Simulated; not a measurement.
Calculated gradients around a point defect for SnS with fluorine replacing S

Defect: fluorine replacing S, cell charge +1, 36 atoms; a supercell of SnS (space group Aem2) built from a Materials Project structure (computed, not necessarily an observed phase), with all atoms left at the host's positions; its layers are parted by 8 Å of empty space, so it stands for a thin sheet, not for a bulk crystal.

```
Sn F S
1.0
    11.01514    0.00000    0.00000
     0.00000    8.67390    8.81993
     0.00000   -8.67390    8.81993
Sn F S
18 1 17
Direct
  0.13313 0.07911 0.24577
  0.13313 0.07911 0.57911
  0.13313 0.07911 0.91244
  0.13313 0.41244 0.24577
  0.13313 0.41244 0.57911
  0.13313 0.41244 0.91244
  0.13313 0.74577 0.24577
  0.13313 0.74577 0.57911
  0.13313 0.74577 0.91244
  0.86687 0.24577 0.07911
  0.86687 0.24577 0.41244
  0.86687 0.24577 0.74577
  0.86687 0.57911 0.07911
  0.86687 0.57911 0.41244
  0.86687 0.57911 0.74577
  0.86687 0.91244 0.07911
  0.86687 0.91244 0.41244
  0.86687 0.91244 0.74577
  0.09774 0.26223 0.09556
  0.09774 0.26223 0.42889
  0.09774 0.26223 0.76223
  0.09774 0.59556 0.09556
  0.09774 0.59556 0.42889
  0.09774 0.59556 0.76223
  0.09774 0.92889 0.09556
  0.09774 0.92889 0.42889
  0.09774 0.92889 0.76223
  0.90226 0.09556 0.26223
  0.90226 0.09556 0.59556
  0.90226 0.09556 0.92889
  0.90226 0.42889 0.26223
  0.90226 0.42889 0.59556
  0.90226 0.42889 0.92889
  0.90226 0.76223 0.26223
  0.90226 0.76223 0.59556
  0.90226 0.76223 0.92889
```

Sites (sets of like atoms) are named by element and the number of their first atom in this list.

The defect sits at fractional position (0.0977, 0.2622, 0.0956).

Method: Kohn–Sham DFT, PBE, plane waves and PAW, scalar-relativistic, 420 eV cutoff, Γ-centred 2×2×2 k-points, Fermi–Dirac smearing 0.01 eV, cell charge +1.

V_zz is the principal component of the electric field gradient with the largest magnitude, η = (V_xx − V_yy)/V_zz and C_Q = eQV_zz/h.

Moments used: Q(33S) = -69.40 mb. A dash for C_Q marks nuclei without such a moment.

(1) List the sites by distance from the defect with their parameters.

Results:

(1) The run is not spin-polarised.

```json
{"site": "F", "atoms alike": "1", "distance (Å)": "0.00", "to the next image (Å)": "11.02", "V_zz (10²¹ V/m²)": "2.45", "η": "0.37", "C_Q (MHz)": "–"}
{"site": "Sn10", "atoms alike": "1", "distance (Å)": "2.56", "to the next image (Å)": "8.48", "V_zz (10²¹ V/m²)": "18.91", "η": "0.57", "C_Q (MHz)": "–"}
{"site": "Sn4", "atoms alike": "1", "distance (Å)": "2.68", "to the next image (Å)": "10.65", "V_zz (10²¹ V/m²)": "-25.5", "η": "0.93", "C_Q (MHz)": "–"}
{"site": "Sn1", "atoms alike": "2", "distance (Å)": "2.93", "to the next image (Å)": "10.31", "V_zz (10²¹ V/m²)": "-20.9", "η": "0.88", "C_Q (MHz)": "–"}
{"site": "Sn3", "atoms alike": "1", "distance (Å)": "3.25", "to the next image (Å)": "10.33", "V_zz (10²¹ V/m²)": "-17.13", "η": "0.21", "C_Q (MHz)": "–"}
{"site": "S28", "atoms alike": "2", "distance (Å)": "3.61", "to the next image (Å)": "9.32", "V_zz (10²¹ V/m²)": "-2.53", "η": "0.53", "C_Q (MHz)": "4.24"}
{"site": "S31", "atoms alike": "1", "distance (Å)": "3.64", "to the next image (Å)": "9.34", "V_zz (10²¹ V/m²)": "3.45", "η": "0.06", "C_Q (MHz)": "-5.79"}
{"site": "S30", "atoms alike": "1", "distance (Å)": "3.64", "to the next image (Å)": "9.34", "V_zz (10²¹ V/m²)": "2.91", "η": "0.16", "C_Q (MHz)": "-4.88"}
{"site": "S20", "atoms alike": "2", "distance (Å)": "4.12", "to the next image (Å)": "8.25", "V_zz (10²¹ V/m²)": "2.49", "η": "0.99", "C_Q (MHz)": "-4.18"}
{"site": "S21", "atoms alike": "2", "distance (Å)": "4.12", "to the next image (Å)": "8.25", "V_zz (10²¹ V/m²)": "2.53", "η": "0.86", "C_Q (MHz)": "-4.25"}
{"site": "Sn11", "atoms alike": "2", "distance (Å)": "4.67", "to the next image (Å)": "8.83", "V_zz (10²¹ V/m²)": "-18.00", "η": "0.34", "C_Q (MHz)": "–"}
{"site": "Sn12", "atoms alike": "2", "distance (Å)": "5.03", "to the next image (Å)": "8.44", "V_zz (10²¹ V/m²)": "-17.86", "η": "0.38", "C_Q (MHz)": "–"}
{"site": "Sn8", "atoms alike": "1", "distance (Å)": "8.54", "to the next image (Å)": "8.69", "V_zz (10²¹ V/m²)": "-18.06", "η": "0.35", "C_Q (MHz)": "–"}
{"site": "S35", "atoms alike": "1", "distance (Å)": "8.94", "to the next image (Å)": "8.94", "V_zz (10²¹ V/m²)": "-2.58", "η": "0.80", "C_Q (MHz)": "4.33"}
```

The nearest sites are listed, then the nearest (where missing) and the farthest of each element: 14 of 24 sites, with |V_zz| up to 18.41 on the others.

In the pure host the sites of S and Sn aren't cubic and carry a gradient already, which isn't given here, so their values aren't the defect's effect alone.

The impurity has 5 Sn at 2.56–3.25 Å.

The defect repeats with the cell of 36 atoms, so it feels its images. Sn8 and S35 lie about as near to a second image as to the first, so V_zz and η there (zeros too) aren't those beside a lone defect. A uniform background compensates the cell's charge. Without spin–orbit coupling (the program notes it for Sn) the gradients can shift by some per cent, and by up to a factor of two, as the program warns. The neighbours have not yet relaxed around the defect (largest force 0.93 eV/Å), and relaxing can change the values around it severalfold. Where η is near 1 the sign of V_zz means little.

The run took 1.8 min of wall time (6.5 min of CPU time) and 6.2 GiB at its peak, on 4 threads of Intel Xeon Platinum 8488C (Sapphire Rapids) (x86_64; 64 cores open to the job, memory cap 8.0 GiB, no GPU), a shared host with a load of 0.7 a core.
